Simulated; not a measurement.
SrCo2P2:

```
Sr Co P
1.0
    -1.89700    1.89700    5.80500
     1.89700   -1.89700    5.80500
     1.89700    1.89700   -5.80500
Sr Co P
1 2 2
Cartesian
  0.0000 0.0000 0.0000
  1.8970 0.0000 2.9025
  0.0000 1.8970 2.9025
  0.0000 0.0000 7.5175
  0.0000 0.0000 4.0925
```

Base run:

| Property | Result |
| --- | --- |
| Program | unnamed code |
| Functional | PBE |
| Potentials or basis | built-in PAW |
| Cutoff | 420 eV (not typed: the program's choice for these potentials) |
| k mesh | 10 × 10 × 10 |
| Occupations | gaussian, width 0.015 eV |
| Spin | collinear spin, ferromagnetic start |
| Starting moments | [0.0, 2.0, 2.0, 0.0, 0.0] μB |

Its results: band gap on the k mesh none (metal or under the smearing width); pressure -2.2 GPa; net moment 0.66 μB per cell; site moments Sr +0.00; Co +0.34; P -0.00 μB; largest force 0.630 eV/Å.

The run is repeated on the same cell with these changes: functional from PBE to LDA; occupations from gaussian, width 0.015 eV to fermi-dirac, width 0.05 eV. What comes out?

Band gap on the k mesh none (metal or under the smearing width); pressure -10.4 GPa; net moment 0.55 μB per cell; site moments Sr +0.00; Co +0.27; P -0.00 μB; largest force 1.064 eV/Å.

Caveats: the PAW data sets come from PBE, with cores solved anew for the run's functional, which leaves a small shift of forces and pressure (some runs); forces of over 1 eV/Å show positions far from the minimum, so gaps and moduli don't describe the material at rest (some runs).

Wall-clock times with 5 atoms in the input: PBE single point, 29 s on 2 threads of Intel Xeon Platinum 8375C (Ice Lake); LDA band structure, 52 s on 2 threads of Intel Xeon Platinum 8259CL (Skylake/Cascade Lake). Launch command: `dft run input.yaml --threads 2 --pin off --max-ram 5632MiB --backend cpu --events-out ev --progress --plain --runs-dir out`. This isn't a like-for-like benchmark. The hosts were shared, and the program was a development build.
